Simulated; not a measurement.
# SiC (Moissanite 3C) (F-43m): settings compared

Aim: see how the results for SiC (Moissanite 3C) move with the level of theory and the settings. Levels: LDA, RPBE. Tasks: band structure, elastic constants.

Everything below comes from runs of the program. Logs are shortened: lines on timing, memory, paths and dates and some standing lists are left out, and cuts for length are marked.

**The experiment to reproduce.**

From “Insight into the structural, elastic and electronic properties of a new orthorhombic 6O-SiC polytype”, 2020, pmc:7200658, for a bulk crystal of SiC: band gap 2.4 eV (indirect).

The runs below are set against these values where they give the same quantity.

### 1 Starting point

Symmetry: F-43m, No. 216, cubic system. Conventional cell: a = 4.358 Å, b = 4.358 Å, c = 4.358 Å, α = 90.00°, β = 90.00°, γ = 90.00°. Si (site symmetry -43m) has 4 C at 1.89 Å as nearest neighbours. C (site symmetry -43m) is surrounded by 4 Si at 1.89 Å.

### 2 Band structure, LDA

The input, input.yaml:

```yaml
crystal:
  lattice:
    - [0.0, 2.179, 2.179]
    - [2.179, 0.0, 2.179]
    - [2.179, 2.179, 0.0]
  atoms:
    - { symbol: Si, position: [0.0, 0.0, 0.0] }
    - { symbol: C, position: [0.75, 0.75, 0.75] }
kpoints:
  mp_grid: { grid: [10, 10, 10] }
  band_path:
    path:
      - [0.0, 0.0, 0.0]
      - [0.5, 0.0, 0.5]
      - [0.5, 0.25, 0.75]
      - [0.375, 0.375, 0.75]
      - [0.0, 0.0, 0.0]
      - [0.5, 0.5, 0.5]
      - [0.625, 0.25, 0.625]
      - [0.5, 0.25, 0.75]
    npoints: 12
scf:
  occupations: { method: fermi_dirac, width: 0.05 }
hamiltonian:
  xc: lda
  pseudopotentials: { kind: all_electron, lapw: { basis_error: 0.001 } }
output:
  forces: true
  stress: true
  eigenvalues: true
```

Potentials or basis: all-electron LAPW, scalar-relativistic.

On the command line:

```
dft run input.yaml --threads 1 --pin off --max-ram 3072MiB --backend cpu --events-out ev --progress --plain --runs-dir out
```

The log of the run:

```text
Warning: RAYON_NUM_THREADS=1 ignored (pool sized by the plan → 1); use --threads N
LAPW: plane waves up to 9.585 Å⁻¹, error target 1.0e-3 eV per atom; small_component_spin mean_spin; C in spheres of 0.886 Å, 6 of its electrons in bands, Dirac shells []; Si in spheres of 1.001 Å, 12 of its electrons in bands, Dirac shells [] (how accurate: hamiltonian.pseudopotentials.lapw.basis_error, Limitations)
Engine: dft, x86_64-unknown-linux-gnu
Pseudopotentials: kind: all_electron
Pseudopotential: Si, LAPW, valence charge 12, lapw/all_electron/scalar/gaussian/Si, Koelling and Harmon's equation, gaussian nucleus
Pseudopotential: C, LAPW, valence charge 6, lapw/all_electron/scalar/gaussian/C, Koelling and Harmon's equation, gaussian nucleus
Functional definition: SPW92
  exchange = slater_x
  correlation = pw_c
Crystal: 2 atoms, lattice volume = 20.692 Å³
Basis set: ecut = 350.05253400773364 eV, 331 PW (Γ), exchange–correlation at level 2
Bands: 13, of which v1, the nominal top of the filled ones, is band 9 counted from 1 (8 counted from 0)
Symmetry: 24 space group operations
Space group: F-43m (ITA 216), of the structure as read, at distance tolerance 2.7e-5 Å
k-points: 47 of 1000 (time reversal used)
Non-local potential: Si, projectors of the file, none
Non-local potential: C, projectors of the file, none
Initial density: superposition of atomic densities (chi_scale 0.1, normalization cell, long waves kept (reshape's long-wave potential 0.00 eV rms))
Initial wavefunctions: plane waves of lowest kinetic energy (no species holds an atomic orbital)
Functional: x = slater, c = lda
iter 1 solved again at ethr=2.81e-2 eV; its pass at ethr=1.00e-1 eV (dr2=5.05e0 eV) is discarded
SCF iter   1: F=—  HF=-8896.699038 eV  |F-HF|=—  |Δ(HF+E_count)|=         —  Δρ=1.43e-1  dr2=5.05e0  ethr=2.81e-2  ⟨swp⟩=2.0  Hψ=4315  notcnv=0
preconditioner: auto → none  [insulator: Δε(μ)=3.606 eV  Ē_g=14.761 eV  σ=0.050 eV  W_gap=1.00  n_scr=8 (ndim 8)  ℏωp=23.1 eV  f_vac=0.000  D(μ)=0.00/eV (n_scr^D=0)  ε∞_Penn≈3.4]
iter 2 solved again at ethr=1.26e-3 eV; its pass at ethr=2.81e-2 eV (dr2=2.26e-1 eV) is discarded
SCF iter   2: F=—  HF=-8894.845612 eV  |F-HF|=—  |Δ(HF+E_count)|=    1.85e0  Δρ=3.98e-2  dr2=2.27e-1  ethr=1.26e-3  ⟨swp⟩=2.0  Hψ=3253  notcnv=0
SCF iter   3: F=—  HF=-8894.704638 eV  |F-HF|=—  |Δ(HF+E_count)|=         —  Δρ=1.64e-2  dr2=3.48e-2  ethr=1.26e-3  ⟨swp⟩=3.0  Hψ=1919  notcnv=0
the basis was enlarged: its passes take 54.7 KiB over the memory plan, 1 of 1 planned eigensolver slots
SCF iter   4: F=—  HF=-8894.693347 eV  |F-HF|=—  |Δ(HF+E_count)|=   1.13e-2  Δρ=1.00e-3  dr2=1.32e-4  ethr=1.93e-4  ⟨swp⟩=2.0  Hψ=1652  notcnv=0
SCF iter   5: F=—  HF=-8894.693322 eV  |F-HF|=—  |Δ(HF+E_count)|=   2.43e-5  Δρ=1.58e-4  dr2=2.76e-6  ethr=7.31e-7  ⟨swp⟩=3.0  Hψ=1624  notcnv=0
SCF iter   6: F=—  HF=-8894.693322 eV  |F-HF|=—  |Δ(HF+E_count)|=   9.54e-8  Δρ=4.28e-5  dr2=2.09e-7  ethr=1.54e-8  ⟨swp⟩=2.1  Hψ=1470  notcnv=0
SCF iter   7: F=-8894.693322 eV  HF=-8894.693322 eV  |F-HF|=1.54e-9  |Δ(HF+E_count)|=   1.03e-7  Δρ=3.21e-6  dr2=1.09e-9  ethr=1.16e-9  ⟨swp⟩=3.0  Hψ=1568  notcnv=0
SCF 1 converged in 7 iterations: F = -8894.693322 eV  dr2 = 1.09e-9
NSCF: frozen V_eff on 85 k-points
SCF converged after 7 iterations
Free energy (F): -8894.693322 eV
Harris-Foulkes:  -8894.693322 eV  (|F-HF|=1.54e-9)
Internal energy: -8894.693322 eV  (E = F + TS)
E sigma→0 (E₀):  -8894.693322 eV
Entropy (-TS):   -0.000000 eV (-0.000 meV/atom)
Fermi energy:    11.207989 eV
--- Per-component energies (eV) ---
  E_band       = -1177.440395
  E_kinetic    = 8901.211854
  E_xc         = -680.982724
  E_electrostatic = -17114.922453  (all electrons and nuclei)
  E_smearing   = -0.000000  (= −TS)
  E_closure    = 0.000000  (closes the sum)
  E_atoms      = -8878.040847  (free atoms, spherical and without spin; not in F)
  Σ components = -8894.693322   (vs F -8894.693322, Δ=0.00e0)
  Basis errors (estimates in eV, not in F): energy 5.2e-4 per atom: plane waves 4.8e-4 (3.0e-4 summed), levels above the bands 1.0e-89, relativity 5.7e-9, radial functions 3.4e-5, core shells 5.8e-13; eigenvalues (radial functions only) 4.0e-6; not estimated: angular momenta, meshes, grids; target (lapw.basis_error) 1.0e-3; muffin-tin radii C 0.886 Å, Si 1.001 Å
--- Forces (eV/Å), atoms counted from 1 ---
  atom   1  Si    -0.00000000     0.00000000     0.00000000
  atom   2  C      0.00000000    -0.00000000     0.00000000
  max |Σ_I F_I| component: 3.70e-17 eV/Å
--- Stress (GPa, compression-positive) ---
       -4.441271      -0.000000       0.000000
       -0.000000      -4.441271       0.000000
        0.000000       0.000000      -4.441271
  P = ⅓ Tr σ = -4.4413 GPa (-44.413 kbar)
--- Band table (eV; the first three rows and the last of 47) ---
  k-point 0: bands = ["-250.2094", "-121.6585", "-78.5047", "-78.5047", "-78.5047", "-4.7886", "10.5305", "10.5305", "10.5305", "16.8068", "17.7265", "17.7265", "17.7265"]
  k-point 1: bands = ["-250.2094", "-121.6585", "-78.5049", "-78.5048", "-78.5048", "-4.5926", "9.5318", "10.3958", "10.3958", "17.0204", "17.9687", "17.9687", "18.0220"]
  k-point 2: bands = ["-250.2094", "-121.6585", "-78.5053", "-78.5048", "-78.5048", "-4.0128", "7.4214", "10.0874", "10.0874", "16.6854", "18.3294", "18.3294", "19.2226"]
  k-point 46: bands = ["-250.2094", "-121.6583", "-78.5060", "-78.5057", "-78.5054", "0.5304", "3.3794", "5.7080", "5.9356", "15.1533", "18.4562", "20.4723", "21.5770"]
```

Run time: 7.8 s. Hardware: 1 thread of Intel Xeon Platinum 8375C at 2.90GHz (Ice Lake), shared host; peak memory 0.29 GiB.

What came out:

```
Free energy             : -8894.6933 eV
Pressure                : -4.4 GPa
Band gap on the k mesh  : 1.32 eV, indirect (least direct gap 4.51 eV)
Band gap along the path : 1.32 eV, indirect (least direct gap 4.51 eV)
```

Levels at the corners of the path, in eV from the valence-band top:
```csv
point,band 6,band 7,band 8,band 9,band 10,band 11,band 12,band 13
Γ,-15.32,0.00,0.00,0.00,6.28,7.20,7.20,7.20
X,-10.22,-7.82,-3.19,-3.19,1.32,4.19,13.82,13.82
W,-9.97,-7.04,-5.02,-4.71,5.14,9.33,9.37,9.62
K,-10.22,-7.29,-5.57,-2.60,3.04,7.65,11.70,12.30
Γ,-15.32,0.00,0.00,0.00,6.28,7.20,7.20,7.20
L,-11.70,-8.55,-1.06,-1.06,5.38,7.14,7.14,9.92
U,-10.22,-7.29,-5.57,-2.60,3.04,7.65,11.70,12.30
W,-9.97,-7.04,-5.02,-4.71,5.14,9.33,9.37,9.62
```

### 3 Band structure, RPBE

input.yaml: that of step 2 with these lines changed.

```diff
@@ -20,3 +20,3 @@
       - [0.5, 0.25, 0.75]
-    npoints: 12
+    npoints: 6
 scf:
@@ -24,3 +24,3 @@
 hamiltonian:
-  xc: lda
+  xc: rpbe
   pseudopotentials: { kind: all_electron, lapw: { basis_error: 0.001 } }
```

Potentials or basis: all-electron LAPW, scalar-relativistic.

On the command line:

```
dft run input.yaml --threads 1 --pin off --max-ram 3072MiB --backend cpu --events-out ev --progress --plain --runs-dir out
```

The log of the run:

```text
Warning: RAYON_NUM_THREADS=1 ignored (pool sized by the plan → 1); use --threads N
LAPW: plane waves up to 9.558 Å⁻¹, error target 1.0e-3 eV per atom; small_component_spin mean_spin; C in spheres of 0.885 Å, 6 of its electrons in bands, Dirac shells []; Si in spheres of 1.002 Å, 12 of its electrons in bands, Dirac shells [] (how accurate: hamiltonian.pseudopotentials.lapw.basis_error, Limitations)
[... 4 set-up lines as earlier in the session ...]
Functional definition: RPBE
  parameter kappa = 0.804
  parameter beta = 0.06672455060314922
  exchange = rpbe_x(kappa = kappa, mu = beta*pi^2/3)
  correlation = pbe_c(beta = beta)
Crystal: 2 atoms, lattice volume = 20.692 Å³
Basis set: ecut = 348.08930613850947 eV, 307 PW (Γ), exchange–correlation at level 2
Bands: 13, of which v1, the nominal top of the filled ones, is band 9 counted from 1 (8 counted from 0)
[... 2 set-up lines as earlier in the session ...]
k-points: 47 of 1000 (time reversal used)
[... 4 set-up lines as earlier in the session ...]
Functional: x = rpbe, c = pbe(β = 0.06672455060314922)
iter 1 solved again at ethr=2.65e-2 eV; its pass at ethr=1.00e-1 eV (dr2=4.77e0 eV) is discarded
[... 11 lines left out ...]
NSCF: frozen V_eff on 43 k-points
SCF converged after 7 iterations
Free energy (F): -8933.853309 eV
Harris-Foulkes:  -8933.853309 eV  (|F-HF|=1.86e-9)
Internal energy: -8933.853309 eV  (E = F + TS)
E sigma→0 (E₀):  -8933.853309 eV
Entropy (-TS):   -0.000000 eV (-0.000 meV/atom)
Fermi energy:    11.562508 eV
--- Per-component energies (eV) ---
  E_band       = -1181.899675
  E_kinetic    = 8954.457008
  E_xc         = -722.168250
  E_electrostatic = -17166.142067  (all electrons and nuclei)
  E_smearing   = -0.000000  (= −TS)
  E_closure    = 0.000000  (closes the sum)
  E_atoms      = -8919.605248  (free atoms, spherical and without spin; not in F)
  Σ components = -8933.853309   (vs F -8933.853309, Δ=0.00e0)
  Basis errors (estimates in eV, not in F): energy 5.5e-4 per atom: plane waves 4.9e-4 (3.1e-4 summed), levels above the bands 2.2e-90, relativity 2.0e-8, radial functions 5.4e-5, core shells 3.8e-13; eigenvalues (radial functions only) 4.1e-6; not estimated: angular momenta, meshes, grids; target (lapw.basis_error) 1.0e-3; muffin-tin radii C 0.885 Å, Si 1.002 Å
--- Forces (eV/Å), atoms counted from 1 ---
  atom   1  Si    -0.00000000     0.00000000     0.00000000
  atom   2  C      0.00000000    -0.00000000    -0.00000000
  max |Σ_I F_I| component: 4.63e-17 eV/Å
--- Stress (GPa, compression-positive) ---
        6.532591       0.000000       0.000000
        0.000000       6.532591       0.000000
        0.000000       0.000000       6.532591
  P = ⅓ Tr σ = 6.5326 GPa (65.326 kbar)
--- Band table (eV; the first three rows and the last of 47) ---
  k-point 0: bands = ["-253.1118", "-122.5305", "-78.3724", "-78.3724", "-78.3724", "-4.5772", "10.8584", "10.8584", "10.8584", "17.0877", "18.2027", "18.2027", "18.2027"]
  k-point 1: bands = ["-253.1118", "-122.5305", "-78.3725", "-78.3724", "-78.3724", "-4.3820", "9.8457", "10.7246", "10.7246", "17.3620", "18.4467", "18.4467", "18.4777"]
  k-point 2: bands = ["-253.1118", "-122.5304", "-78.3730", "-78.3725", "-78.3725", "-3.8056", "7.7220", "10.4174", "10.4174", "17.0903", "18.8050", "18.8050", "19.6827"]
  k-point 46: bands = ["-253.1118", "-122.5303", "-78.3736", "-78.3734", "-78.3731", "0.6116", "3.7360", "6.0682", "6.2858", "15.5649", "18.9740", "20.9225", "22.1306"]
```

bands.tsv:

```text
# k_distance	band_0	band_1	band_2	band_3	band_4	band_5	band_6	band_7	band_8	band_9	band_10	band_11	band_12
# fermi_ev = 11.562508
# lock_threshold_ev = 1e-6
# [0, 0, 0] at k_distance = 0.000000
[... 13 lines left out ...]
0.720879	-264.674339	-134.092911	-89.935668	-89.935235	-89.935235	-14.544892	-4.063945	-2.638645	-2.638645	3.380981	5.680191	9.930759	9.930759
0.961173	-264.674339	-134.092865	-89.936068	-89.935417	-89.935417	-13.371669	-5.773584	-3.314552	-3.314552	1.954195	4.563523	11.506348	11.506348
1.201466	-264.674339	-134.092831	-89.936349	-89.935540	-89.935540	-12.024733	-7.484998	-3.746414	-3.746414	0.993791	3.898432	12.832224	12.832224
[... 35 lines left out ...]
6.757869	-264.674339	-134.092818	-89.936084	-89.935950	-89.935568	-10.951156	-7.734646	-5.784766	-5.189360	4.409374	8.228330	8.986415	9.672734
6.842825	-264.674339	-134.092818	-89.936058	-89.935975	-89.935576	-10.927251	-7.713671	-5.686803	-5.389694	4.529260	8.766294	8.817682	9.127841
```

It took 6.6 s on 1 thread of Intel Xeon Platinum 8375C at 2.90GHz (Ice Lake), shared host; peak memory 0.29 GiB.

What came out:

```
Free energy             : -8933.8533 eV
Pressure                : 6.5 GPa
Band gap on the k mesh  : 1.37 eV, indirect (least direct gap 4.56 eV)
Band gap along the path : 1.37 eV, indirect (least direct gap 4.56 eV)
```

Levels at the corners of the path, in eV from the valence-band top:
| point | band 6 | band 7 | band 8 | band 9 | band 10 | band 11 | band 12 | band 13 |
| --- | --- | --- | --- | --- | --- | --- | --- | --- |
| Γ | -15.44 | 0.00 | 0.00 | 0.00 | 6.23 | 7.34 | 7.34 | 7.34 |
| X | -10.45 | -7.78 | -3.19 | -3.19 | 1.37 | 4.38 | 14.11 | 14.11 |
| W | -10.22 | -7.01 | -4.98 | -4.69 | 5.23 | 9.47 | 9.52 | 9.83 |
| K | -10.45 | -7.26 | -5.54 | -2.60 | 3.13 | 7.82 | 11.90 | 12.53 |
| Γ | -15.44 | 0.00 | 0.00 | 0.00 | 6.23 | 7.34 | 7.34 | 7.34 |
| L | -11.89 | -8.53 | -1.05 | -1.05 | 5.47 | 7.25 | 7.25 | 10.11 |
| U | -10.45 | -7.26 | -5.54 | -2.60 | 3.13 | 7.82 | 11.90 | 12.53 |
| W | -10.22 | -7.01 | -4.98 | -4.69 | 5.23 | 9.47 | 9.52 | 9.83 |

(Part 1 of 2 ends here.)
